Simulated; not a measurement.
**GdBi (Fm-3m): equation of state**

An exercise on one series of results from a longer session: the logs are not shown, and one member is left open.

Program: an electronic-structure code. Level of theory: DFT r²SCAN, scalar-relativistic, plane waves, PAW. These are calculated values, not measurements.

## The starting structure

The structure is trigonal, space group R-3m (No. 166). Conventional cell: a = 4.508 Å, b = 4.508 Å, c = 11.075 Å, α = 90.00°, β = 90.00°, γ = 120.00°. Gd (site symmetry -3m) is surrounded by 6 Bi at 3.19 Å. Bi (site symmetry -3m) has 6 Gd at 3.19 Å as nearest neighbours.

As a file:

```xyz
4
Lattice="-3.2003 -3.2003 6.3879 -6.3879 -3.2003 3.2003 -3.2003 -6.3879 3.2003" Properties=species:S:1:pos:R:3 pbc="T T T"
Gd    0.0000    0.0000    0.0000
Bi    3.1908    3.1908    3.1845
Gd   -6.3942   -6.3942    6.3942
Bi   -3.2034   -3.2034    9.5787
```

An earlier run at r²SCAN left this cell at 32.486 Å³/atom and 0.00 GPa (10×10×10 mesh). The large moments point both ways and cancel.

Volume factors to run: 0.980, 1.020, 0.960, 1.040.

The first run:

input.yaml reads:

```yaml
crystal:
  lattice:
    - [-3.1788026341, -3.1788026341, 6.345026445]
    - [-6.345026445, -3.1788026341, 3.1788026341]
    - [-3.1788026341, -6.345026445, 3.1788026341]
  atoms:
    - { symbol: Gd, position: [0.0, 0.0, 0.0], spin: 7.82 }
    - { symbol: Bi, position: [1.2499999995, -0.7500000005, -0.7500000005] }
    - { symbol: Gd, position: [0.5, 0.5, 0.5], spin: -7.82 }
    - { symbol: Bi, position: [1.7500000005, -0.2499999995, -0.2499999995] }
basis:
  ecutwfc: 500
  ecutrho_ratio: 4
kpoints:
  mp_grid: { grid: [10, 10, 10] }
hamiltonian:
  xc: r2scan
scf:
  occupations: { method: gaussian, width: 0.05 }
output:
  forces: true
  stress: true
  eigenvalues: true
  populations: true
magnetization:
  spin_polarized: true
relax:
  f_tol: 0.01
  max_steps: 40
  cell: { stress_tol: 0.1, fix: [volume] }
```

Command:

```
$ dft run input.yaml --threads 4 --pin off --max-ram 10240MiB --backend cpu --events-out ev --progress --plain --runs-dir out
```

Among the steps run: At 0.980 of the relaxed volume; Volume × 1.020; Volume × 0.960; Scaling the volume by 1.040.

One of the session's tables, all rows but one given; the rest of the session is left out.

It belongs to the step «Energy and pressure against volume». 

| volume (Å³/atom) | energy (meV/atom) | pressure (GPa) |
| --- | --- | --- |
| 31.186 | 9.65 | 2.47 |
| 31.836 | ? | ? |
| 32.486 | 0.00 | 0.00 |
| 33.135 | 2.19 | -1.06 |
| 33.785 | 8.44 | -2.01 |

Estimate the missing values for volume (Å³/atom) = 31.836.

Worked estimate for «energy (meV/atom)». A straight line through the neighbours (31.186, 9.65) and (32.486, 0.00) gives 9.65 + (0.00 − 9.65) × (31.836 − 31.186) / (32.486 − 31.186) = 4.83; a parabola fitted to 3 rows on both sides gives 2.48.

The run gave: energy (meV/atom): 2.32; pressure (GPa): 1.17. In «energy (meV/atom)» the line misses by +2.51 and the parabola by +0.16.

Limits of these values: Warnings in the runs' records: given moment on shells, anti translation declined, stability check not made.

Timing: 5 of the runs behind this (inputs of 4 atoms) took 78 s to 1.8 min of wall time each (median 81 s), on 4 threads of Intel Xeon Platinum 8488C (Sapphire Rapids). The hosts were shared, and the program was a development build.
